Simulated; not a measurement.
# MnPt (P4/mmm): further runs

The runs below take MnPt through single point, with PBE.

Program: an electronic-structure code. These are calculated values, not measurements. Logs are shortened: lines on timing, memory, paths and dates and some standing lists are left out, and cuts for length are marked.

## 1. Starting point

It takes space group P4/mmm (No. 123, tetragonal). Conventional cell: a = 2.830 Å, b = 2.830 Å, c = 3.660 Å, α = 90.00°, β = 90.00°, γ = 90.00°. Pt (site symmetry 4/mmm) is surrounded by 8 Mn at 2.71 Å and 4 Pt at 2.83 Å. Mn (site symmetry 4/mmm) is surrounded by 8 Pt at 2.71 Å and 4 Mn at 2.83 Å.

## 2. Single point, PBE, collinear spin, ferromagnetic start

Contents of input.yaml:

```yaml
crystal:
  lattice:
    - [2.83, 0.0, 0.0]
    - [0.0, 2.83, 0.0]
    - [0.0, 0.0, 3.66]
  atoms:
    - { symbol: Pt, position: [0.5, 0.5, 0.5] }
    - { symbol: Mn, position: [0.0, 0.0, 0.0], spin: 4.0 }
hamiltonian:
  xc: pbe
  pseudopotentials: { kind: paw }
magnetization:
  spin_polarized: true
kpoints:
  mp_grid: { grid: [9, 9, 7] }
scf:
  occupations: { method: gaussian, width: 0.028 }
output:
  forces: true
  stress: true
  eigenvalues: true
  write_density: true
  write_potential: true
  elf: true
  volumetric_format: npy
```

Potentials or basis: built-in PAW.

Command:

```
dft run input.yaml --threads 2 --pin off --max-ram 5632MiB --backend cpu --events-out ev --progress --plain --runs-dir out
```

Standard output:

```text
Warning: RAYON_NUM_THREADS=2 ignored (pool sized by the plan → 2); use --threads N
Engine: dft, x86_64-unknown-linux-gnu
Pseudopotentials: kind: paw
Pseudopotential: Pt, paw, valence charge 18, recommended cutoff 420 eV (normal), Pt.paw
Pseudopotential: Mn, paw, valence charge 15, recommended cutoff 420 eV (normal), Mn.paw
Functional definition: PBE
  parameter kappa = 0.804
  parameter beta = 0.06672455060314922
  exchange = pbe_x(kappa = kappa, mu = beta*pi^2/3)
  correlation = pbe_c(beta = beta)
Crystal: 2 atoms, lattice volume = 29.313 Å³
Basis set: ecut = 420 eV, 545 PW (Γ), exchange–correlation on 40×40×50 points (8 copies of the dense FFT grid, shifted against one another)
Bands: 23, of which v1, the nominal top of the filled ones, is band 17 counted from 1 (16 counted from 0)
Symmetry: 16 space group operations
Space group: P4/mmm (ITA 123), of the structure as read, at distance tolerance 3.1e-5 Å
Magnetic group: BNS 123.339 (UNI 999), of the structure as read, at distance tolerance 3.1e-5 Å
k-points: 60 of 567
Non-local potential: Pt, projectors of the file, l = 0: 3, l = 1: 2, l = 2: 2, l = 3: 1
Non-local potential: Mn, projectors of the file, l = 0: 3, l = 1: 2, l = 2: 3, l = 3: 1
PAW form: soft (Blöchl's): semilocal exchange-correlation on the pseudo side does not see the compensation charge
PAW one-centre angular grid: Pt, 590 points (default); XC on 64 Gauss nodes
PAW one-centre angular grid: Mn, 590 points (default); XC on 64 Gauss nodes
Initial density: superposition of atomic densities (chi_scale 0.1, normalization cell)
Starting moments: Σ|m| = 4 μB on 1 of 2 sites
Initial wavefunctions: pseudopotential atomic-orbital guess
Functional: x = pbe(κ = 0.804, μ = 0.2195149727645171), c = pbe(β = 0.06672455060314922)
SCF iter   1: F=—  HF=-16422.650364 eV  |F-HF|=—  |Δ(HF+E_count)|=         —  Δρ=6.48e-2 (↑4.41e-2 ↓6.48e-2)  dr2=4.27e0  dr2_m=9.84e-2  M=3.710 μB ∫|m|=3.763 μB  β_m=0.30  ethr=3.10e-3  ⟨swp⟩=4.8  Hψ=10313  notcnv=0
Mixer restart at iter 1: flushing history
preconditioner: auto → none  [metal: Δε(μ)=0.009 eV  Ē_g=8.885 eV  σ=0.028 eV  W_gap=0.17  n_scr=6 (ndim 8)  ℏωp=28.3 eV  f_vac=0.000  D(μ)=2.90/eV (n_scr^D=36)  sad-step TF]
SCF iter   2: F=—  HF=-16422.388561 eV  |F-HF|=—  |Δ(HF+E_count)|=   2.62e-1  Δρ=3.89e-2 (↑1.96e-2 ↓3.89e-2)  dr2=1.23e0  dr2_m=4.00e-2  M=3.961 μB ∫|m|=4.015 μB  β_m=0.45  ethr=3.10e-3  ⟨swp⟩=2.0  Hψ=4318  notcnv=0  defer=190
SCF iter   3: F=—  HF=-16422.426841 eV  |F-HF|=—  |Δ(HF+E_count)|=   3.83e-2  Δρ=1.34e-2 (↑1.34e-2 ↓1.14e-2)  dr2=2.49e-2  dr2_m=3.22e-2  M=4.170 μB ∫|m|=4.243 μB  β_m=0.62  ethr=3.10e-3  ⟨swp⟩=2.0  Hψ=4270  notcnv=0  defer=190
SCF iter   4: F=—  HF=-16422.450700 eV  |F-HF|=—  |Δ(HF+E_count)|=         —  Δρ=1.13e-2 (↑1.13e-2 ↓6.12e-3)  dr2=2.79e-2  dr2_m=1.46e-2  M=4.201 μB ∫|m|=4.288 μB  β_m=0.62  ethr=7.55e-5  ⟨swp⟩=2.2  Hψ=6050  notcnv=0  defer=174
Mixer restart at iter 4: flushing history
SCF iter   5: F=—  HF=-16422.468623 eV  |F-HF|=—  |Δ(HF+E_count)|=   1.79e-2  Δρ=1.09e-2 (↑1.09e-2 ↓3.91e-3)  dr2=6.36e-2  dr2_m=3.63e-3  M=4.137 μB ∫|m|=4.233 μB  β_m=0.47  ethr=7.55e-5  ⟨swp⟩=3.0  Hψ=5783  notcnv=0  defer=173
SCF iter   6: F=—  HF=-16422.454237 eV  |F-HF|=—  |Δ(HF+E_count)|=   1.44e-2  Δρ=2.72e-3 (↑2.72e-3 ↓2.10e-3)  dr2=1.06e-3  dr2_m=1.28e-3  M=4.177 μB ∫|m|=4.273 μB  β_m=0.56  ethr=7.55e-5  ⟨swp⟩=3.0  Hψ=5440  notcnv=0  defer=173
SCF iter   7: F=—  HF=-16422.455697 eV  |F-HF|=—  |Δ(HF+E_count)|=   1.46e-3  Δρ=6.07e-4 (↑5.77e-4 ↓6.07e-4)  dr2=1.13e-4  dr2_m=6.47e-5  M=4.170 μB ∫|m|=4.271 μB  β_m=0.78  ethr=3.20e-6  ⟨swp⟩=2.0  Hψ=4384  notcnv=0  defer=173
SCF iter   8: F=—  HF=-16422.455879 eV  |F-HF|=—  |Δ(HF+E_count)|=   1.82e-4  Δρ=3.74e-4 (↑3.74e-4 ↓1.58e-4)  dr2=1.66e-5  dr2_m=1.69e-5  M=4.163 μB ∫|m|=4.266 μB  β_m=0.81  ethr=3.42e-7  ⟨swp⟩=2.0  Hψ=4401  notcnv=0  defer=173
SCF iter   9: F=—  HF=-16422.455869 eV  |F-HF|=—  |Δ(HF+E_count)|=   9.82e-6  Δρ=1.02e-4 (↑1.02e-4 ↓9.89e-5)  dr2=1.49e-5  dr2_m=3.49e-7  M=4.163 μB ∫|m|=4.267 μB  β_m=0.64  ethr=5.04e-8  ⟨swp⟩=2.0  Hψ=3953  notcnv=0  defer=173
SCF iter  10: F=—  HF=-16422.455867 eV  |F-HF|=—  |Δ(HF+E_count)|=   1.90e-6  Δρ=3.88e-5 (↑3.88e-5 ↓1.84e-5)  dr2=9.25e-7  dr2_m=3.69e-8  M=4.162 μB ∫|m|=4.267 μB  β_m=0.62  ethr=4.53e-8  ⟨swp⟩=2.2  Hψ=3800  notcnv=0  defer=173
SCF iter  11: F=—  HF=-16422.455867 eV  |F-HF|=—  |Δ(HF+E_count)|=   1.46e-8  Δρ=7.72e-6 (↑7.72e-6 ↓3.87e-6)  dr2=3.53e-8  dr2_m=2.49e-9  M=4.163 μB ∫|m|=4.267 μB  β_m=0.78  ethr=2.80e-9  ⟨swp⟩=1.6  Hψ=3103  notcnv=0  defer=173
SCF iter  12: F=-16422.455867 eV  HF=-16422.455867 eV  |F-HF|=5.86e-10  |Δ(HF+E_count)|=   1.62e-8  Δρ=7.82e-7 (↑7.82e-7 ↓6.94e-7)  dr2=6.38e-10  dr2_m=2.42e-11  M=4.163 μB ∫|m|=4.267 μB  ethr=1.07e-10  ⟨swp⟩=8.3  Hψ=16008  notcnv=0
SCF 1 converged in 12 iterations: F = -16422.455867 eV  dr2 = 6.38e-10
SCF converged after 12 iterations
Magnetization: 4.1627 μB (18.5813 up, 14.4187 down)
Absolute magnetization: 4.2677 μB (∫|ρ↑−ρ↓|, with the PAW one-centre terms)
Spin contamination: 0.1037 ħ² per cell (⟨S²⟩ above its minimum at these occupations)
Per-site moments (μB) at R_I (Å): [(0.3662103649198356, 1.1185787683205417), (3.728652286625369, 1.1185787683205417)]
Free energy (F): -16422.455867 eV
Harris-Foulkes:  -16422.455867 eV  (|F-HF|=5.86e-10)
Internal energy: -16422.455104 eV  (E = F + TS)
E sigma→0 (E₀):  -16422.455486 eV
Entropy (-TS):   -0.000764 eV (-0.382 meV/atom)
Fermi energy:    19.423596 eV
--- Per-component energies (eV) ---
  E_band       = -370.060546
  E_kinetic    = 939.584419
  E_local      = -3343.019749  (includes V_loc(G=0)·N_el)
  E_nonlocal   = 446.656171
  E_hartree    = 1313.317602
  E_xc         = -375.018921
  E_vxc        = -447.708798  (∫ρ·V_xc dr)
  E_paw        = -10757.429066  (= ΣΔE_a)
  E_vpaw       = -592.208431  (= ΣTr[D̂ρ^β])
  E_aug_tail   = 0.000181  (compensation charges beyond the density's cutoff)
  E_ewald      = -4646.545741
  E_smearing   = -0.000764  (= −TS)
  E_closure    = 0.000000  (closes the sum)
  Σ components = -16422.455867   (vs F -16422.455867, Δ=0.00e0)
--- Forces (eV/Å), atoms counted from 1 ---
  atom   1  Pt     0.00000000    -0.00000000     0.00000000
  atom   2  Mn    -0.00000000     0.00000000     0.00000000
  max |Σ_I F_I| component: 4.40e-29 eV/Å
--- Stress (GPa, compression-positive) ---
        5.921381       0.000000       0.000000
        0.000000       5.921381       0.000000
        0.000000       0.000000       1.519114
  P = ⅓ Tr σ = 4.4540 GPa (44.540 kbar)
--- Band table (eV; the first three rows and the last of 120) ---
  k-point 0 ↑: bands = ["-79.0623", "-61.5921", "-33.3057", "-33.2247", "-33.2247", "-30.3014", "-30.3014", "-30.2791", "10.1288", "13.3868", "13.5601", "16.1519", "16.1519", "16.7953", "17.4388", "18.0824", "18.9922", "19.3323", "19.3323", "22.3399", "29.6930", "29.8758", "29.8758"]
  k-point 1 ↑: bands = ["-79.0623", "-61.5921", "-33.3056", "-33.2242", "-33.2242", "-30.3019", "-30.3019", "-30.2823", "10.3985", "13.5004", "13.6556", "16.2467", "16.2467", "16.6502", "17.5058", "17.9740", "18.9121", "19.0671", "19.0671", "21.1195", "30.4469", "30.4469", "31.2201"]
  k-point 2 ↑: bands = ["-79.0622", "-61.5921", "-33.3052", "-33.2230", "-33.2230", "-30.3032", "-30.3032", "-30.2896", "11.1414", "13.7569", "13.9090", "16.2875", "16.5296", "16.5296", "17.6828", "17.6933", "18.4371", "18.4371", "18.6952", "19.0027", "31.9660", "31.9660", "33.9618"]
  k-point 59 ↓: bands = ["-78.8083", "-57.4928", "-33.1081", "-33.1077", "-32.9847", "-26.3875", "-26.3873", "-26.3000", "14.1538", "14.9782", "15.0485", "17.2274", "18.4271", "18.5328", "18.7301", "20.0784", "21.5799", "22.4033", "25.3559", "27.0046", "27.0146", "28.1773", "28.9020"]
```

Run time: 1.9 s. Hardware: 2 threads of AMD EPYC 9R45 (Zen 5), shared host; peak memory 0.43 GiB.

What came out:

```
Free energy            : -16422.4559 eV
Pressure               : 4.5 GPa
Band gap on the k mesh : none (metal or under the smearing width)
Net moment             : 4.16 μB per cell
Absolute moment        : 4.27 μB per cell
Site moments           : Pt +0.37; Mn +3.73 μB
```

Stress tensor (GPa, compression positive):
```
5.92 0.00 0.00
0.00 5.92 0.00
0.00 0.00 1.52
```

## 3. Single point, PBE, collinear spin, ferromagnetic start

Edit input.yaml of step 2 so:

```diff
@@ -16,3 +16,3 @@
 scf:
-  occupations: { method: gaussian, width: 0.028 }
+  occupations: { method: gaussian, width: 0.013 }
 output:
```

Potentials or basis: built-in PAW.

Command:

```
dft run input.yaml --threads 2 --pin off --max-ram 5632MiB --backend cpu --events-out ev --progress --plain --runs-dir out
```

Run time: 8.1 s. Hardware: 2 threads of Intel Xeon Platinum 8259CL at 2.50GHz (Skylake/Cascade Lake), shared host; peak memory 0.43 GiB.

Results (log left out):

```
Free energy            : -16422.4555 eV
Pressure               : 4.2 GPa
Band gap on the k mesh : none (metal or under the smearing width)
Net moment             : 4.14 μB per cell
Absolute moment        : 4.25 μB per cell
Site moments           : Pt +0.36; Mn +3.72 μB
```

Stress tensor (GPa, compression positive):
```
5.54 0.00 0.00
0.00 5.54 0.00
0.00 0.00 1.63
```

Levels at points of the mesh, in eV from the Fermi level:
Spin up:
```csv
k point,band 16,band 17,band 18,band 19,band 20,band 21,band 22,band 23
"(0.00, 0.00, 0.00)",-1.34,-0.43,-0.09,-0.09,2.92,10.27,10.46,10.46
```
Spin down:
| k point | band 12 | band 13 | band 14 | band 15 | band 16 | band 17 |
| --- | --- | --- | --- | --- | --- | --- |
| (0.00, 0.00, 0.00) | -2.31 | -2.31 | -1.05 | 0.49 | 1.70 | 2.53 |
